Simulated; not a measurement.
Runs of the program on SiRu. It takes space group P2_13 (No. 198, cubic). The conventional cell has a = 4.709 Å, b = 4.709 Å, c = 4.709 Å, α = 90.00°, β = 90.00°, γ = 90.00°. Ru (site symmetry 3) has 7 Si at 2.38 to 2.70 Å as nearest neighbours. Si (site symmetry 3) is surrounded by 7 Ru at 2.38 to 2.70 Å. The cell comes from a database or a generator and needn't be the stable form of this composition.

```csv
task,level,cell,k mesh,cutoff (eV),smearing,level,run kind,points for each segment of the path,gap on the mesh (eV),pressure (GPa),largest force (eV/Å)
relaxation of cell and atoms,PBE,relaxed,6 × 6 × 6,420,fermi-dirac 0.05 eV,-,-,-,0.27,0.0,0.01
band structure,r2SCAN,as given,6 × 6 × 6,500,fixed,r2scan,scf,-,0.35,-0.6,0.02
band structure,PBE0,as given,4 × 4 × 4,420,fixed,pbe0,scf,-,1.43,-,0.17
band structure,PBE,as given,6 × 6 × 6,420,fermi-dirac 0.05 eV,-,-,10,0.27,4.3,(b)
band structure,PBEsol,as given,6 × 6 × 6,420,fixed,pbesol,scf,-,0.27,(a),(c)
band structure,LDA,as given,6 × 6 × 6,420,fixed,lda,scf,-,0.25,(d),0.09
band structure,HSE06,as given,4 × 4 × 4,420,fixed,hse06,scf,-,0.75,-,0.18
```

Alike in all rows: potentials or basis built-in PAW; no spin polarisation.

Q: Estimate the missing entries.

A: (a) -2.5; (b) 0.10; (c) 0.05; (d) -6.9.

Caveats: the PAW data sets come from PBE, with cores solved anew for the run's functional, which leaves a small shift of forces and pressure (some runs); the plane-wave basis is chosen anew once the cell has moved, so the energies of steps on either side of that aren't comparable (some runs); the k mesh misses the band edges, so the gap on the mesh is wider than the one along the path (some runs).

A k mesh can miss the band edges, and the runs leave out spin-orbit coupling on Ru.

Not every run made on this cell is shown here.

Cost: 7 timed runs behind this (inputs of 8 atoms) took 5 to 83 s of wall time each (median 18 s), on 2 to 4 threads of AMD EPYC 7R13 (Zen 3) or Intel Xeon at 2.5 GHz (Skylake/Cascade Lake), plus one NVIDIA H100 GPU for 2 of the runs. Among them: PBEsol band structure, 5 s on 2 threads; r2SCAN band structure, 11 s on 2 threads; PBE cell relaxation, 22 s on 4 threads; PBE0 band structure, 83 s on one NVIDIA H100 GPU, with 2 threads. The times give a sense of scale, and aren't a controlled comparison. The hosts were shared, so the times are rough. The program was a development build.
